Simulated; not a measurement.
Input and command of a calculation (plane waves; scalar-relativistic PAW potentials unless the input names others):

```yaml
crystal:
  lattice:
    - [2.33317289, 0.0, 0.0]
    - [-1.16658645, 2.020587, 0.0]
    - [0.0, 0.0, 2.25921843]
  atoms:
    - { symbol: Mo, position: [0.0, 0.0, 0.0] }
    - { symbol: C, position: [0.6666666667, 0.3333333333, 0.5] }
basis:
  ecutwfc: 420
kpoints:
  mp_grid: { grid: [18, 18, 14] }
hamiltonian:
  xc: pbe
scf:
  occupations: { method: gaussian, width: 0.1 }
  max_iter: 60
output:
  forces: true
  eigenvalues: true
  stress: true
```

```bash
dft run input.yaml --threads 1 --pin off --max-ram 2560MiB --backend cpu --events-out ev --progress --plain --runs-dir out
```

Abridged log:
```
Pseudopotentials: kind: paw
Pseudopotential: Mo, paw, valence charge 14, recommended cutoff 420 eV (normal)
Pseudopotential: C, paw, valence charge 4, recommended cutoff 420 eV (normal)
Functional definition: PBE
Crystal: 2 atoms, lattice volume = 10.651 Å³
Basis set: ecut = 420 eV, 211 PW (Γ), exchange–correlation on 32×32×32 points (8 copies of the dense FFT grid, shifted against one another)
Bands: 13, of which v1, the nominal top of the filled ones, is band 9 counted from 1 (8 counted from 0)
Symmetry: 12 space group operations
Space group: P-6m2 (ITA 187), of the structure as read, at distance tolerance 2.2e-5 Å
k-points: 296 of 4536 (time reversal used)
Initial density: superposition of atomic densities (neutral atoms: chi_scale 0, normalization atom), corrected by the library's trained network
Initial wavefunctions: pseudopotential atomic-orbital guess
Functional: x = pbe(κ = 0.804, μ = 0.21951497), c = pbe(β = 0.06672455)
SCF iter   1: F=—  HF=-5191.199217 eV  |F-HF|=—  |Δ(HF+E_count)|=         —  Δρ=9.94e-2  dr2=8.18e-1  ethr=1.77e-3  ⟨swp⟩=5.1  Hψ=23005  notcnv=0
SCF iter   2: F=—  HF=-5191.041106 eV  |F-HF|=—  |Δ(HF+E_count)|=   1.58e-1  Δρ=6.30e-2  dr2=3.47e-1  ethr=1.77e-3  ⟨swp⟩=2.0  Hψ=7347  notcnv=0  defer=32
SCF iter   3: F=—  HF=-5190.919510 eV  |F-HF|=—  |Δ(HF+E_count)|=   1.22e-1  Δρ=4.33e-3  dr2=1.28e-3  ethr=1.77e-3  ⟨swp⟩=2.8  Hψ=6939  notcnv=0  defer=32
SCF iter   4: F=—  HF=-5190.920598 eV  |F-HF|=—  |Δ(HF+E_count)|=   1.09e-3  Δρ=1.29e-3  dr2=7.88e-5  ethr=7.11e-6  ⟨swp⟩=2.3  Hψ=7707  notcnv=0  defer=28
SCF iter   5: F=—  HF=-5190.920592 eV  |F-HF|=—  |Δ(HF+E_count)|=   6.36e-6  Δρ=1.69e-4  dr2=8.80e-7  ethr=4.38e-7  ⟨swp⟩=2.1  Hψ=6224  notcnv=0  defer=28
SCF iter   6: F=-5190.920592 eV  HF=-5190.920592 eV  |F-HF|=2.36e-8  |Δ(HF+E_count)|=   9.61e-8  Δρ=1.82e-5  dr2=3.10e-8  ethr=5.56e-10  ⟨swp⟩=7.3  Hψ=20456  notcnv=0
SCF 1 converged in 6 iterations: F = -5190.920592 eV  dr2 = 3.10e-8
SCF converged after 6 iterations
Free energy (F): -5190.920592 eV
Harris-Foulkes:  -5190.920592 eV  (|F-HF|=2.36e-8)
Internal energy: -5190.919327 eV  (E = F + TS)
E sigma→0 (E₀):  -5190.919959 eV
Entropy (-TS):   -0.001265 eV (-0.633 meV/atom)
Fermi energy:    40.150127 eV
--- Forces (eV/Å), atoms counted from 1 ---
  atom   1  Mo     0.00000000     0.00000000     0.00000000
  atom   2  C      0.00000000     0.00000000     0.00000000
--- Stress (GPa, compression-positive) ---
      842.607134       0.000000       0.000000
        0.000000     842.607134       0.000000
        0.000000       0.000000     971.225304
  P = ⅓ Tr σ = 885.4799 GPa (8854.799 kbar)
```

Q: The run was meant for a cell not far from equilibrium. Find the fault.

A: The fault is a lattice far too small (lattice vectors times 0.800). Setting it back cures it. The run converged all the same, with an energy at zero smearing 8.1 eV/atom above the reference's, pressure 885.48 GPa, largest force 0.000 eV/Å, no gap on the mesh, so convergence alone doesn't show that an input is right. A reference run of the cell with lattice vectors 2.9165 0.0000 0.0000; -1.4582 2.5257 0.0000; 0.0000 0.0000 2.8240 Å and the atoms in their places converged, and the end of its own relaxation has pressure 0.00 GPa, largest force 0.000 eV/Å, no gap on the mesh.

The run took 2.2 s on 1 thread of Intel(R) Xeon(R) 6975P-C (Granite Rapids), on a shared host, peak memory 0.36 GiB.